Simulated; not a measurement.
# CdSe (Cadmoselite) (P6_3mc): notebook

The runs below take CdSe (Cadmoselite) through band structure, with PBE, LDA.

Program: an electronic-structure code. These are calculated values, not measurements. Logs are shortened: lines on timing, memory, paths and dates and some standing lists are left out, and cuts for length are marked.

**Measured values to compare with.**

From a printed reference work, data compilation, for a bulk crystal of CdSe at 2 K: band gap 1.841 eV.

The runs below are set against these values where they give the same quantity.

### 1 The structure

It takes space group P6_3mc (No. 186, hexagonal). The conventional cell has a = 4.300 Å, b = 4.300 Å, c = 7.020 Å, α = 90.00°, β = 90.00°, γ = 120.00°. Around Cd (site symmetry 3m) lie 4 Se at 2.61 to 2.70 Å. Around Se (site symmetry 3m) lie 4 Cd at 2.61 to 2.70 Å.

### 2 Band structure, PBE, spin-orbit coupling, no magnetisation

Contents of input.yaml:

```yaml
crystal:
  lattice:
    - [4.3, 0.0, 0.0]
    - [-2.15, 3.7239092363, 0.0]
    - [0.0, 0.0, 7.02]
  atoms:
    - { symbol: Cd, position: [0.6666666667, 0.3333333333, 0.5] }
    - { symbol: Cd, position: [0.3333333333, 0.6666666667, 0.0] }
    - { symbol: Se, position: [0.6666666667, 0.3333333333, 0.885] }
    - { symbol: Se, position: [0.3333333333, 0.6666666667, 0.385] }
hamiltonian:
  xc: pbe
  pseudopotentials: { kind: paw_fr }
magnetization:
  noncollinear: true
  spin_orbit: true
kpoints:
  mp_grid: { grid: [5, 5, 3] }
  band_path:
    path:
      - [[0.0, 0.0, 0.0], [0.5, 0.0, 0.0], [0.3333333333, 0.3333333333, 0.0], [0.0, 0.0, 0.0], [0.0, 0.0, 0.5], [0.5, 0.0, 0.5], [0.3333333333, 0.3333333333, 0.5], [0.0, 0.0, 0.5]]
      - [[0.5, 0.0, 0.5], [0.5, 0.0, 0.0]]
      - [[0.3333333333, 0.3333333333, 0.0], [0.3333333333, 0.3333333333, 0.5]]
    npoints: 14
scf:
  occupations: { method: fermi_dirac, width: 0.05 }
  n_extra_bands: 10
output:
  forces: true
  stress: true
  eigenvalues: true
  fatbands: true
```

Potentials or basis: built-in PAW.

Run with:

```bash
$ dft run input.yaml --threads 2 --pin off --max-ram 5632MiB --backend cpu --events-out ev --progress --plain --runs-dir out
```

Output:

```text
Warning: RAYON_NUM_THREADS=2 ignored (pool sized by the plan → 2); use --threads N
scf.n_extra_bands = 10 over 72 filled bands (N_el = 72.0): the run solves 82 bands
Engine: dft, x86_64-unknown-linux-gnu
Pseudopotentials: kind: paw_fr
Pseudopotential: Cd, paw_fr, valence charge 20, recommended cutoff 420 eV (normal), Cd.paw#standard-fr
Pseudopotential: Se, paw_fr, valence charge 16, recommended cutoff 420 eV (normal), Se.paw#standard-fr
Functional definition: PBE
  parameter kappa = 0.804
  parameter beta = 0.06672455060314922
  exchange = pbe_x(kappa = kappa, mu = beta*pi^2/3)
  correlation = pbe_c(beta = beta)
non-collinear run that drives no moment, with spin-orbit: no starting moment large enough to seed its density (crystal.atoms[].spin), no starting occupations that ask for one, no magnetisation constraint and no magnetic field, so the semilocal B_xc is pinned to zero
Crystal: 4 atoms, lattice volume = 112.410 Å³
Basis set: ecut = 420 eV, 2189 PW (Γ), exchange–correlation on 60×60×96 points (8 copies of the dense FFT grid, shifted against one another)
Bands: 82, of which v1, the nominal top of the filled ones, is band 72 counted from 1 (71 counted from 0)
Symmetry: 12 space group operations + 12 with time reversal
Magnetic group: BNS 186.204 (UNI 1434), of the structure as read, at distance tolerance 4.8e-5 Å
k-points: 10 of 75 (time reversal used)
Projection manifold: j_resolved (fully-relativistic pseudo-atomic orbitals)
Non-local potential: Cd, projectors of the file, l = 0: 3, l = 1: 4, l = 2: 4, l = 3: 2
[... 34 lines left out ...]
--- Per-component energies (eV) ---
  E_band       = -1780.345275
  E_kinetic    = 1248.664299
  E_local      = -12774.512082  (includes V_loc(G=0)·N_el)
  E_nonlocal   = -1127.952885
  E_hartree    = 6077.357970
  E_xc         = -562.649554
  E_vxc        = -640.620309  (∫ρ·V_xc dr)
  E_paw        = -11993.107486  (= ΣΔE_a)
  E_vpaw       = -640.640112  (= ΣTr[D̂ρ^β])
  E_aug_tail   = -0.001151  (compensation charges beyond the density's cutoff)
  E_ewald      = -8323.002769
  E_smearing   = -0.000075  (= −TS)
  E_closure    = -0.000000  (closes the sum)
  Σ components = -27455.203733   (vs F -27455.203733, Δ=0.00e0)
--- Forces (eV/Å), atoms counted from 1 ---
  atom   1  Cd     0.00000000     0.00000000     0.28477739
  atom   2  Cd     0.00000000    -0.00000000     0.28477739
  atom   3  Se     0.00000000     0.00000000    -0.28479613
  atom   4  Se     0.00000000    -0.00000000    -0.28479613
  max |Σ_I F_I| component: 3.75e-5 eV/Å
--- Stress (GPa, compression-positive) ---
        3.691484       0.000000       0.000000
       -0.000000       3.691484      -0.000000
        0.000000       0.000000       1.619419
  P = ⅓ Tr σ = 3.0008 GPa (30.008 kbar)
--- Band table (eV; the first three rows and the last of 10) ---
  k-point 0: bands = ["-94.1140", "-94.1140", "-94.1140", "-94.1140", "-59.2313", "-59.2313", "-59.2312", "-59.2312", "-53.4140", "-53.4140", "-53.4138", "-53.4138", "-53.4133", "-53.4133", "-53.4132", "-53.4132", "-39.6744", "-39.6744", "-39.6744", "-39.6744", "-39.6669", "-39.6669", "-39.6669", "-39.6669", "-38.7830", "-38.7830", "-38.7830", "-38.7830", "-38.7754", "-38.7754", "-38.7753", "-38.7753", "-38.7731", "-38.7731", "-38.7731", "-38.7731", "-5.1066", "-5.1066", "-4.7404", "-4.7404", "-0.7519", "-0.7519", "-0.7108", "-0.7108", "-0.6863", "-0.6863", "-0.3977", "-0.3977", "-0.1954", "-0.1954", "-0.0950", "-0.0950", "0.0664", "0.0664", "0.0829", "0.0829", "0.1884", "0.1884", "0.4383", "0.4383", "3.2434", "3.2434", "6.6482", "6.6482", "6.8786", "6.8786", "7.2359", "7.2359", "7.5964", "7.5964", "7.6003", "7.6003", "8.1847", "8.1847", "9.6007", "9.6007", "13.1492", "13.1492", "13.4883", "13.4883", "13.6931", "13.6931"]
  k-point 1: bands = ["-94.1140", "-94.1140", "-94.1140", "-94.1140", "-59.2312", "-59.2312", "-59.2312", "-59.2312", "-53.4140", "-53.4140", "-53.4138", "-53.4138", "-53.4133", "-53.4133", "-53.4132", "-53.4132", "-39.6744", "-39.6744", "-39.6744", "-39.6744", "-39.6669", "-39.6669", "-39.6669", "-39.6669", "-38.7830", "-38.7830", "-38.7830", "-38.7830", "-38.7754", "-38.7754", "-38.7753", "-38.7753", "-38.7731", "-38.7731", "-38.7731", "-38.7731", "-5.0143", "-5.0143", "-4.8307", "-4.8307", "-0.7431", "-0.7431", "-0.7225", "-0.7225", "-0.6338", "-0.6338", "-0.4875", "-0.4875", "-0.1691", "-0.1691", "-0.1098", "-0.1098", "0.0934", "0.0934", "0.1102", "0.1102", "0.1629", "0.1629", "0.2342", "0.2342", "4.0928", "4.0928", "5.8307", "5.8307", "6.8154", "6.8154", "7.0489", "7.0489", "7.1757", "7.1757", "7.4091", "7.4091", "9.5267", "9.5267", "9.7665", "9.7665", "13.0184", "13.0184", "13.4411", "13.4411", "13.6297", "13.6297"]
  k-point 2: bands = ["-94.1140", "-94.1140", "-94.1140", "-94.1140", "-59.2313", "-59.2313", "-59.2312", "-59.2312", "-53.4140", "-53.4140", "-53.4138", "-53.4138", "-53.4134", "-53.4134", "-53.4133", "-53.4133", "-39.6744", "-39.6744", "-39.6744", "-39.6744", "-39.6669", "-39.6669", "-39.6669", "-39.6668", "-38.7830", "-38.7830", "-38.7830", "-38.7830", "-38.7754", "-38.7754", "-38.7753", "-38.7753", "-38.7731", "-38.7731", "-38.7731", "-38.7731", "-4.9891", "-4.9887", "-4.6862", "-4.6847", "-0.7160", "-0.7075", "-0.6572", "-0.6556", "-0.6418", "-0.6270", "-0.4900", "-0.2817", "-0.1505", "-0.1117", "-0.0751", "-0.0290", "0.0634", "0.0925", "0.0948", "0.0961", "0.1755", "0.1828", "0.4184", "0.5348", "3.4274", "3.4949", "5.3619", "5.3901", "5.7305", "5.7490", "6.3198", "6.3216", "7.0734", "7.0874", "7.2898", "7.3147", "9.7554", "9.7708", "10.7605", "10.7973", "12.6767", "12.6882", "13.5120", "13.5608", "13.8940", "13.9281"]
  k-point 9: bands = ["-94.1140", "-94.1140", "-94.1140", "-94.1140", "-59.2313", "-59.2313", "-59.2313", "-59.2313", "-53.4140", "-53.4140", "-53.4139", "-53.4139", "-53.4135", "-53.4135", "-53.4134", "-53.4134", "-39.6745", "-39.6745", "-39.6744", "-39.6744", "-39.6669", "-39.6669", "-39.6668", "-39.6668", "-38.7830", "-38.7830", "-38.7830", "-38.7830", "-38.7754", "-38.7754", "-38.7754", "-38.7754", "-38.7731", "-38.7731", "-38.7731", "-38.7731", "-4.6655", "-4.6655", "-4.6295", "-4.6289", "-0.6552", "-0.6422", "-0.5833", "-0.5804", "-0.5056", "-0.4629", "-0.3607", "-0.3097", "-0.0074", "-0.0042", "0.0407", "0.0645", "0.1172", "0.1235", "0.1646", "0.1818", "0.3930", "0.4159", "0.5122", "0.5609", "3.2771", "3.2976", "3.4764", "3.4798", "4.9927", "5.0275", "5.6036", "5.6232", "5.9863", "6.0139", "6.4325", "6.4434", "11.0051", "11.0249", "11.6107", "11.6485", "12.7469", "12.7934", "12.9094", "12.9552", "13.5168", "13.5871"]
```

Wall time 3.7 min (2 threads of Intel Xeon at 2.50GHz (Skylake/Cascade Lake), shared host); peak memory 1.4 GiB.

Results:

```yaml
Free_energy: -27455.2037 eV
Pressure: 3.0 GPa
Largest_force: 0.285 eV/Å
Band_gap_on_the_k_mesh: 0.58 eV, direct
Band_gap_along_the_path: 0.58 eV, direct
```

Forces in eV/Å, atoms in the order of the input:
```
Cd   0.000  0.000  0.285
Cd   0.000  0.000  0.285
Se   0.000  0.000 -0.285
Se   0.000  0.000 -0.285
```

Levels at the corners of the path, in eV from the valence-band top:
```tsv
point	band 68	band 69	band 70	band 71	band 72	band 73	band 74	band 75	band 76	band 77
Γ	-0.36	0.00	0.00	0.00	0.00	0.58	0.58	2.00	2.00	5.55
M	-1.97	-1.38	-1.38	-0.93	-0.93	3.10	3.10	3.21	3.21	4.68
K	-1.99	-1.94	-1.90	-1.80	-1.80	4.27	4.27	4.52	4.70	4.75
Γ	-0.36	0.00	0.00	0.00	0.00	0.58	0.58	2.00	2.00	5.55
A	-0.61	-0.37	-0.37	-0.37	-0.37	2.22	2.22	2.22	2.22	5.68
L	-1.55	-1.36	-1.36	-1.36	-1.36	2.87	2.87	2.87	2.87	4.67
H	-2.57	-1.20	-1.20	-1.15	-1.15	3.65	3.65	3.71	3.71	5.74
A	-0.61	-0.37	-0.37	-0.37	-0.37	2.22	2.22	2.22	2.22	5.68
L	-1.55	-1.36	-1.36	-1.36	-1.36	2.87	2.87	2.87	2.87	4.67
M	-1.97	-1.38	-1.38	-0.93	-0.93	3.10	3.10	3.21	3.21	4.68
K	-1.99	-1.94	-1.90	-1.80	-1.80	4.27	4.27	4.52	4.70	4.75
H	-2.57	-1.20	-1.20	-1.15	-1.15	3.65	3.65	3.71	3.71	5.74
```

### 3 Band structure, LDA

input.yaml, as its differences from that of step 2:

```diff
@@ -11,9 +11,6 @@
 hamiltonian:
-  xc: pbe
-  pseudopotentials: { kind: paw_fr }
-magnetization:
-  noncollinear: true
-  spin_orbit: true
+  xc: lda
+  pseudopotentials: { kind: paw }
 kpoints:
-  mp_grid: { grid: [5, 5, 3] }
+  mp_grid: { grid: [7, 7, 4] }
   band_path:
@@ -31,2 +28,2 @@
   eigenvalues: true
-  fatbands: true
+  fatbands: false
```

Potentials or basis: built-in PAW.

Run with:

```bash
$ dft run input.yaml --threads 2 --pin off --max-ram 5632MiB --backend cpu --events-out ev --progress --plain --runs-dir out
```

Wall time 38 s (2 threads of Intel Xeon at 2.50GHz (Skylake/Cascade Lake), shared host); peak memory 0.59 GiB.

Results (log left out):

```yaml
Free_energy: -27004.4254 eV
Pressure: -1.8 GPa
Largest_force: 0.253 eV/Å
Band_gap_on_the_k_mesh: 0.43 eV, direct
Band_gap_along_the_path: 0.43 eV, direct
```

Forces on the atoms (eV/Å):
```
Cd   0.000  0.000  0.253
Cd   0.000  0.000  0.253
Se   0.000  0.000 -0.253
Se   0.000  0.000 -0.253
```

Stress tensor (GPa, compression positive):
```
-1.27  0.00  0.00
 0.00 -1.27  0.00
 0.00  0.00 -2.86
```

Levels at the corners of the path, in eV from the valence-band top:
```
point  band 32  band 33  band 34  band 35  band 36  band 37  band 38  band 39  band 40  band 41
    Γ    -0.73    -0.73    -0.02     0.00     0.00     0.43     1.90     5.75     5.75     6.01
    M    -3.80    -2.61    -1.88    -1.27    -0.84     3.04     3.13     4.65     5.97     6.55
    K    -3.93    -3.13    -1.82    -1.82    -1.81     4.21     4.66     4.66     6.87     6.91
    Γ    -0.73    -0.73    -0.02     0.00     0.00     0.43     1.90     5.75     5.75     6.01
    A    -2.65    -0.38    -0.38    -0.38    -0.38     2.13     2.13     5.64     5.64     6.14
    L    -4.32    -1.40    -1.40    -1.31    -1.31     2.79     2.79     4.64     4.64     7.53
    H    -4.22    -2.54    -2.54    -1.07    -1.07     3.62     3.62     5.73     5.73     6.07
    A    -2.65    -0.38    -0.38    -0.38    -0.38     2.13     2.13     5.64     5.64     6.14
    L    -4.32    -1.40    -1.40    -1.31    -1.31     2.79     2.79     4.64     4.64     7.53
    M    -3.80    -2.61    -1.88    -1.27    -0.84     3.04     3.13     4.65     5.97     6.55
    K    -3.93    -3.13    -1.82    -1.82    -1.81     4.21     4.66     4.66     6.87     6.91
    H    -4.22    -2.54    -2.54    -1.07    -1.07     3.62     3.62     5.73     5.73     6.07
```

Caveat: the PAW data sets come from PBE, with cores solved anew for the run's functional, which leaves a small shift of forces and pressure.

### 4 Against experiment

Step 2. Measured gap of CdSe: 1.841 eV (2 K; a printed reference work, data compilation). This calculation gives 0.58 eV (-1.26 eV). So large a miss can be the level of theory's own, or it may mean another phase, state or a wrong row. The value is that of PBE, without temperature or zero-point motion. Semilocal functionals fall short of measured gaps as a rule.

Step 3. Against the measured gap of CdSe, 1.841 eV (2 K; a printed reference work, data compilation), the calculated 0.43 eV is off by -1.41 eV. So large a miss can be the level of theory's own, or it may mean another phase, state or a wrong row. Spin-orbit coupling on Cd, Se is left out. The value is that of LDA, without temperature or zero-point motion. Semilocal functionals fall short of measured gaps as a rule.
